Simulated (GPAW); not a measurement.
The system is Sn.

```
Sn
1.0
    -1.89465    1.89465    1.89465
     1.89465   -1.89465    1.89465
     1.89465    1.89465   -1.89465
Sn
1
Direct
  0.00000 0.00000 0.00000
```

This isn't the form of Sn at room conditions, which is tetragonal (white tin).

| Property | Result |
| --- | --- |
| Program | GPAW 26.7.0 |
| Task | relaxation of cell and atoms |
| Functional | LDA |
| Potentials or basis | the program's PAW data sets (release 1.2.1) made for this functional |
| Cutoff | 600 eV |
| Basis | pw |
| k mesh | 10 × 10 × 10 |
| Occupations | fermi-dirac, width 0.05 eV |
| Spin | no spin polarisation |

At the start: pressure -3.6 GPa; volume 27.20 Å³/atom.

Q: Where does the relaxation end?

A: Over 4 steps the energy falls by 24.8 meV/atom and the volume is 25.21 Å³/atom (-7.3 %); space group Im-3m (No. 229, to 0.05 Å).

Step by step:
| step | energy change (eV) | largest force (eV/Å) | pressure (GPa) | volume (Å³) |
| --- | --- | --- | --- | --- |
| 1 | 0.0000 | 0.0000 | -3.61 | 27.20 |
| 2 | -0.0137 | 0.0000 | -2.53 | 26.50 |
| 3 | -0.0246 | 0.0000 | 0.38 | 25.04 |
| 4 | -0.0248 | 0.0000 | -0.03 | 25.21 |

Final structure:
```
Sn
1.0
    -1.84726    1.84726    1.84726
     1.84726   -1.84726    1.84726
     1.84726    1.84726   -1.84726
Sn
1
Direct
  0.00000 0.00000 0.00000
```

Caveat: the real-space grid changes only in steps as the cell moves.

Cost: the LDA cell relaxation behind this took 27 s of wall time on one thread of Arm Neoverse V2. The host was shared with other jobs.
